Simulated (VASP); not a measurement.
# Tl2S (P-3m1) in VASP: further runs, part 2 of 2

VASP 6.6.1. Earlier steps stand in the parts before.

## 3. Single point, PBEsol

The COD entry that gives the cell may itself be a prediction, so a difference from it is no test against experiment.

INCAR reads:

```
ADDGRID = False
ALGO = Normal
EDIFF = 1E-6
ENCUT = 200
GGA = PS
ISIF = 2
ISMEAR = 0
LASPH = True
LCHARG = False
LREAL = False
LWAVE = False
NELM = 100
PREC = Accurate
SIGMA = 0.05
```

KPOINTS reads:

```
k-points
0
Gamma
  7 7 4
```

POSCAR reads:

```
Tl2S
1.0
    4.0500000000      0.0000000000      0.0000000000
   -2.0250000000      3.5074028853      0.0000000000
    0.0000000000      0.0000000000      6.0633333333
Tl S
2 1
Direct
    0.6481390000      0.3364650000      0.2802270000
    0.3416800000      0.6604770000      0.7406700000
    0.0224790000      0.0177750000     -0.0061140000
```

Potentials or basis: VASP PAW PBE potentials, release 64 (Tl_d, S).

The run is started by

```
cat potpaw_PBE.64/Tl_d/POTCAR potpaw_PBE.64/S/POTCAR > POTCAR
mpirun -np 1 vasp_std > vasp.out
```

OUTCAR:

```text
EDIFF = 1E-6
   ENCUT = 200
   GGA = PS
   ISIF = 2
   ISMEAR = 0
   LASPH = True
   LREAL = False
   NELM = 100
   PREC = Accurate

 Found     99 irreducible k-points:

 Following reciprocal coordinates:
            Coordinates               Weight
  0.000000  0.000000  0.000000      1.000000
  0.142857  0.000000  0.000000      2.000000
  0.000000  0.142857  0.000000      2.000000
 -0.142857  0.142857  0.000000      2.000000
  0.285714  0.000000  0.000000      2.000000
  0.000000  0.285714  0.000000      2.000000
   k-points           NKPTS =     99   k-points in BZ     NKDIM =     99   number of bands    NBANDS=     20
   number of dos      NEDOS =    301   number of ions     NIONS =      3
   total plane-waves  NPLWV =  11200
   dimension x,y,z NGX =    20 NGY =   20 NGZ =   28
   dimension x,y,z NGXF=    40 NGYF=   40 NGZF=   56
   ions per type =               2   1
   NGX,Y,Z   is equivalent  to a cutoff of   8.21,  8.21,  7.68 a.u.
   NGXF,Y,Z  is equivalent  to a cutoff of  16.42, 16.42, 15.35 a.u.
 SYSTEM =  unknown system
   PREC   = accura    normal or accurate (medium, high low for compatibility)
   ISTART =      0    job   : 0-new  1-cont  2-samecut
   ICHARG =      2    charge: 1-file 2-atom 10-const
[... 54 lines left out ...]

 E-fermi :   5.0476     XC(G=0):  -9.5426

 val. band max:        5.0468592290   @ k =   0.4286   0.1429   0.0000
 cond. band min:       5.0528239690   @ k =   0.0000   0.1429   0.0000
 fundamental gap:      0.0059647400
 Fermi energy:         5.0475614885

 k-point     1 :       0.0000    0.0000    0.0000
  band No.  band energies     occupation
      1      -8.3924      2.00000
      2      -6.4398      2.00000
      3      -6.4354      2.00000
      4      -6.4337      2.00000
      5      -6.4104      2.00000
      6      -6.3851      2.00000
[... 127 lines left out ...]
     19       9.4371      0.00000
     20       9.8479      0.00000

 [... further k-points ...]

------------------------ aborting loop because EDIFF is reached ----------------------------------------

  FORCE on cell =-STRESS in cart. coord.  units (eV):
  Direction    XX          YY          ZZ          XY          YZ          ZX
  --------------------------------------------------------------------------------------
  -------------------------------------------------------------------------------------
  Total       -7.4797470     -7.2795345     -7.6293344      0.0718304     -0.1485096      0.2233852
  in kB     -139.1378762   -135.4135326   -141.9204937      1.3361851     -2.7625681      4.1553999
  external PRESSURE =    -138.8239675 kB  Pullay stress =       0.0000000 kB

 VOLUME and BASIS-vectors are now :
 -----------------------------------------------------------------------------
  energy-cutoff  :      200.00
  volume of cell :       86.13
      direct lattice vectors                 reciprocal lattice vectors
     4.050000000  0.000000000  0.000000000     0.246913580  0.142555622  0.000000000
    -2.025000000  3.507402885  0.000000000     0.000000000  0.285111244  0.000000000
     0.000000000  0.000000000  6.063333333     0.000000000  0.000000000  0.164925783

 POSITION                                       TOTAL-FORCE (eV/Angst)
 -----------------------------------------------------------------------------------
      1.94362      1.18012      1.69911         0.176173      0.044336      0.166322
      0.04634      2.31656      4.49093        -0.035064      0.170043     -0.515164
      0.05505      0.06234      6.02626        -0.141109     -0.214380      0.348841
 -----------------------------------------------------------------------------------
    total drift:                                0.000214      0.000372      0.000232

  FREE ENERGIE OF THE ION-ELECTRON SYSTEM (eV)
  ---------------------------------------------------
  free  energy   TOTEN  =       -10.2521757552 eV

  energy  without entropy=      -10.2506894456  energy(sigma->0) =      -10.25143260
```

OSZICAR:

```text
N       E                     dE             d eps       ncg     rms          rms(c)
DAV:   1     0.802877383716E+02    0.80288E+02   -0.99608E+03  4500   0.685E+02
DAV:   2    -0.763864509472E+01   -0.87926E+02   -0.84295E+02  4592   0.178E+02
DAV:   3    -0.107668466223E+02   -0.31282E+01   -0.30918E+01  4552   0.274E+01
DAV:   4    -0.108040121901E+02   -0.37166E-01   -0.37147E-01  4256   0.311E+00
DAV:   5    -0.108046364126E+02   -0.62422E-03   -0.62415E-03  4572   0.347E-01    0.816E+00
DAV:   6    -0.102487988702E+02    0.55584E+00   -0.12584E+00  4280   0.780E+00    0.521E+00
DAV:   7    -0.102561423153E+02   -0.73434E-02   -0.37757E-01  4296   0.332E+00    0.241E+00
DAV:   8    -0.102535617836E+02    0.25805E-02   -0.31743E-02  4332   0.122E+00    0.277E-01
DAV:   9    -0.102521779065E+02    0.13839E-02   -0.10032E-02  4876   0.640E-01    0.141E-01
DAV:  10    -0.102521102519E+02    0.67655E-04   -0.75240E-04  4308   0.193E-01    0.735E-02
DAV:  11    -0.102521824032E+02   -0.72151E-04   -0.40805E-04  4408   0.119E-01    0.534E-02
DAV:  12    -0.102521748342E+02    0.75690E-05   -0.50131E-05  4568   0.480E-02    0.980E-03
DAV:  13    -0.102521757552E+02   -0.92105E-06   -0.55623E-06  4276   0.147E-02
   1 F= -.10252176E+02 E0= -.10251433E+02  d E =-.148631E-02
```

Wall time 17 s (1 thread of Intel Xeon 6975P-C (Granite Rapids), shared host); peak memory 0.15 GiB.

The run converged, but a check on its numbers failed (symmetry, net force, bounds or a known fault of this set-up), so they aren't taken as properties of the crystal.

Caveat: the cutoff lies under the usual one of these potentials, so the numbers hold a large basis-set error; the PAW data sets were made with another functional, which shifts forces and pressure a little.

## 4. Single point, PBEsol

INCAR, as its differences from that of step 3:

```diff
@@ -3,3 +3,3 @@
 EDIFF = 1E-6
-ENCUT = 200
+ENCUT = 400
 GGA = PS
```

KPOINTS reads:

```
k-points
0
Gamma
  5 5 3
```

POSCAR reads:

```
Tl2S
1.0
    4.0500000000      0.0000000000      0.0000000000
   -2.0250000000      3.5074028853      0.0000000000
    0.0000000000      0.0000000000      6.0633333333
Tl S
2 1
Direct
    0.6666666667      0.3333333333      0.2742000000
    0.3333333333      0.6666666667      0.7258000000
    0.0000000000      0.0000000000      0.0000000000
```

The run is started by

```
cat potpaw_PBE.64/Tl_d/POTCAR potpaw_PBE.64/S/POTCAR > POTCAR
mpirun -np 1 vasp_std > vasp.out
```

Run time: 8.1 s. Hardware: 1 thread of Intel Xeon 6975P-C (Granite Rapids), shared host; peak memory 0.17 GiB.

These settings aren't checked as converged: the numbers below hold their error.

What came out:

- Free energy: -10.5059 eV
- Pressure: 0.8 GPa
- Largest force: 0.054 eV/Å
- Band gap on the k mesh: none (metal or under the smearing width)

Caveat: the PAW data sets were made with another functional, which shifts forces and pressure a little.

## 5. Single point, PBEsol

INCAR is that of step 4.

KPOINTS is that of step 4.

POSCAR reads:

```
Tl2S
1.0
    4.0500000000      0.0000000000      0.0000000000
   -2.0250000000      3.5074028853      0.0000000000
    0.0000000000      0.0000000000      6.0633333333
Tl S
2 1
Direct
    0.6481390000      0.3364650000      0.2802270000
    0.3416800000      0.6604770000      0.7406700000
    0.0224790000      0.0177750000     -0.0061140000
```

Potentials or basis: VASP PAW PBE potentials, release 64 (Tl_d, S).

The run is started by

```
cat potpaw_PBE.64/Tl_d/POTCAR potpaw_PBE.64/S/POTCAR > POTCAR
mpirun -np 1 vasp_std > vasp.out
```

OUTCAR:

```text
EDIFF = 1E-6
   ENCUT = 400
   GGA = PS
   ISIF = 2
   ISMEAR = 0
   LASPH = True
   LREAL = False
   NELM = 100
   PREC = Accurate

 Found     38 irreducible k-points:

 Following reciprocal coordinates:
            Coordinates               Weight
  0.000000  0.000000  0.000000      1.000000
  0.200000  0.000000  0.000000      2.000000
  0.000000  0.200000  0.000000      2.000000
[... 219 lines left out ...]

  FORCE on cell =-STRESS in cart. coord.  units (eV):
  Direction    XX          YY          ZZ          XY          YZ          ZX
  --------------------------------------------------------------------------------------
  -------------------------------------------------------------------------------------
  Total        0.8367478      1.0252451      0.4827404      0.0611814     -0.1362879      0.2134476
  in kB       15.5651408     19.0715571      8.9799133      1.1380932     -2.5352200      3.9705410
  external PRESSURE =      14.5388704 kB  Pullay stress =       0.0000000 kB

 VOLUME and BASIS-vectors are now :
 -----------------------------------------------------------------------------
  energy-cutoff  :      400.00
  volume of cell :       86.13
      direct lattice vectors                 reciprocal lattice vectors
     4.050000000  0.000000000  0.000000000     0.246913580  0.142555622  0.000000000
    -2.025000000  3.507402885  0.000000000     0.000000000  0.285111244  0.000000000
     0.000000000  0.000000000  6.063333333     0.000000000  0.000000000  0.164925783

 POSITION                                       TOTAL-FORCE (eV/Angst)
 -----------------------------------------------------------------------------------
      1.94362      1.18012      1.69911         0.171615      0.046131      0.100617
      0.04634      2.31656      4.49093        -0.031537      0.175392     -0.461150
      0.05505      0.06234      6.02626        -0.140079     -0.221524      0.360532
 -----------------------------------------------------------------------------------
    total drift:                               -0.000611      0.000268     -0.000272

  FREE ENERGIE OF THE ION-ELECTRON SYSTEM (eV)
  ---------------------------------------------------
  free  energy   TOTEN  =       -10.4603537268 eV

  energy  without entropy=      -10.4590698268  energy(sigma->0) =      -10.45971178
```

Wall time 20 s (1 thread of Intel Xeon 6975P-C (Granite Rapids), shared host); peak memory 0.19 GiB.

The run converged, but some of its settings lie outside the range that counts as converged, so its numbers aren't taken as properties of the crystal.

What came out:

| Quantity | Value |
| --- | --- |
| Free energy | -10.4604 eV |
| Pressure | 1.5 GPa |
| Largest force | 0.494 eV/Å |
| Band gap on the k mesh | none (metal or under the smearing width) |

Caveat: the PAW data sets were made with another functional, which shifts forces and pressure a little.

## 6. Single point, PBEsol

INCAR, as its differences from that of step 5:

```diff
@@ -3,3 +3,3 @@
 EDIFF = 1E-6
-ENCUT = 400
+ENCUT = 500
 GGA = PS
```

KPOINTS is that of step 5.

POSCAR reads:

```
Tl2S
1.0
    4.0500000000      0.0000000000      0.0000000000
   -2.0250000000      3.5074028853      0.0000000000
    0.0000000000      0.0000000000      6.0633333333
Tl S
2 1
Direct
    0.6666666667      0.3333333333      0.2742000000
    0.3333333333      0.6666666667      0.7258000000
    0.0000000000      0.0000000000      0.0000000000
```

Potentials or basis: VASP PAW PBE potentials, release 64 (Tl_d, S).

The run is started by

```
cat potpaw_PBE.64/Tl_d/POTCAR potpaw_PBE.64/S/POTCAR > POTCAR
mpirun -np 1 vasp_std > vasp.out
```

It took 11 s on 1 thread of Intel Xeon 6975P-C (Granite Rapids), shared host; peak memory 0.2 GiB.

The run converged, but some of its settings lie outside the range that counts as converged, so its numbers aren't taken as properties of the crystal.

Results:

```
Free energy            : -10.5059 eV
Pressure               : 0.8 GPa
Largest force          : 0.054 eV/Å
Band gap on the k mesh : none (metal or under the smearing width)
```

Caveat: the PAW data sets were made with another functional, which shifts forces and pressure a little.
